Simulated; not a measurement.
The system is Nb2O5.

```
CELL_PARAMETERS angstrom
6.50374 -1.92941 0.00000
6.50374 1.92941 0.00000
-0.05884 0.00000 4.01819
ATOMIC_POSITIONS crystal
Nb 0.14652 0.14652 0.06806
Nb 0.85348 0.85348 0.93194
O 0.31490 0.31490 0.99457
O 0.68510 0.68510 0.00543
O 0.00000 0.00000 0.00000
O 0.14904 0.14904 0.51563
O 0.85096 0.85096 0.48437
```

The cell comes from a database or a generator and needn't be the stable form of this composition.

* Program: an electronic-structure code
* Task: relaxation of cell and atoms
* Functional: BLYP
* Dispersion: D3(BJ)
* Potentials or basis: built-in PAW
* Cutoff: 420 eV (not typed: the program's choice for these potentials)
* k mesh: 7 × 7 × 7
* Occupations: fermi-dirac, width 0.05 eV
* Spin: no spin polarisation

At the start: volume 14.41 Å³/atom.

Problem. How do energy, volume and symmetry change on relaxing?

Solution. It ends after 8 steps and the volume is 14.22 Å³/atom (-1.3 %); space group C2/m (No. 12, to 0.05 Å).

Step by step:
| step | energy change (eV) | largest force (eV/Å) | volume (Å³) |
| --- | --- | --- | --- |
| 1 | 0.0000 | 0.2465 | 100.84 |
| 2 | -0.0182 | 0.1139 | 99.55 |
| 3 | -0.0189 | 0.0621 | 99.62 |
| 4 | -0.0194 | 0.0385 | 99.65 |
| 5 | -0.0199 | 0.0075 | 99.57 |
| 6 | -0.0149 | 0.0075 | 99.57 |
| 7 | -0.0152 | 0.0008 | 99.52 |
| 8 | -0.0149 | 0.0008 | 99.52 |

Final structure:
```yaml
crystal:
  lattice:
    - [6.51314, -1.91712, 0.01131]
    - [6.51314, 1.91712, 0.01131]
    - [-0.05194, 0.00000, 3.98490]
  atoms:
    - { symbol: Nb, position: [0.14562, 0.14562, 0.06402] }
    - { symbol: Nb, position: [0.85438, 0.85438, 0.93598] }
    - { symbol: O, position: [0.31559, 0.31559, 0.99671] }
    - { symbol: O, position: [0.68441, 0.68441, 0.00329] }
    - { symbol: O, position: [0.00000, 0.00000, 0.00000] }
    - { symbol: O, position: [0.14784, 0.14784, 0.51427] }
    - { symbol: O, position: [0.85216, 0.85216, 0.48573] }
```

Caveat: the plane-wave basis is chosen anew once the cell has moved, so the energies of steps on either side of that aren't comparable; the pressure holds a Pulay correction of +0.7 GPa for the finite cutoff; the PAW data sets come from PBE, with cores solved anew for the run's functional, which leaves a small shift of forces and pressure.

Cost: the BLYP+D3(BJ) cell relaxation behind this (7 atoms in its input) took 55 s on 4 threads of Arm Neoverse V1, with a peak memory of 0.61 GiB. Command: `dft run input.yaml --threads 4 --pin off --max-ram 11264MiB --backend cpu --events-out ev --progress --plain --runs-dir out`. The host was shared, and the program was a development build.
